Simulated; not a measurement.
# Mn4N: which magnetic state is lowest?

Theory: DFT r2SCAN, scalar-relativistic, plane waves, PAW.

```yaml
crystal:
  lattice:
    - [3.86700, 0.00000, 0.00000]
    - [0.00000, 3.86700, 0.00000]
    - [0.00000, 0.00000, 3.86700]
  atoms:
    - { symbol: Mn, position: [0.50000, 0.50000, 0.50000] }
    - { symbol: Mn, position: [0.00000, 0.50000, 0.50000] }
    - { symbol: Mn, position: [0.50000, 0.00000, 0.50000] }
    - { symbol: Mn, position: [0.50000, 0.50000, 0.00000] }
    - { symbol: N, position: [0.00000, 0.00000, 0.00000] }
```

* plane-wave cutoff: 500 eV
* Γ-centred k-mesh: 10×10×10
* occupation rule: Gaussian smearing, 0.1 eV
* list of starting moments (μB, in atom order): 4 4 4 4 0
* check for lower electronic states after the SCF: off

All runs keep this geometry, which isn't relaxed for the lowest state (largest force there 0.000 eV/Å, pressure 51.9 GPa) and needn't be a stable compound; relaxing each order would shift the differences by some 500 meV/atom, going by the pressures and a bulk modulus of about 150 GPa. r2SCAN tends to overstate moments in metals, so a weak moment here may be absent in the real material. Site moments are spin moments in atom-centred spheres that scale with the neighbour distance. The states are those that the runs reached from these starts; a lower one can exist. No antiferromagnetic start is among these.

**Question.** Starts tried: no spin; ferromagnetic. Which state comes out lowest, and what are the moments?

**Answer.** The lowest state is ferrimagnetic, reached from the start “ferromagnetic”, with site moments (μB) Mn -0.96, Mn +2.47 (×3), N +0.12.

```json
{"start": "no spin", "ends": "non-magnetic", "energy above lowest (meV/atom)": "478", "site moments (μB)": "none over 0.05", "gap on mesh (eV)": "metal", "P (GPa)": "28.6"}
{"start": "ferromagnetic", "ends": "ferrimagnetic", "energy above lowest (meV/atom)": "0.00", "site moments (μB)": "Mn -0.96, Mn +2.47 (×3), N +0.12", "gap on mesh (eV)": "metal", "P (GPa)": "51.9"}
```

Cost: 2 runs of about 2.1 core-minutes in all, on Arm Neoverse V1 (shared hosts).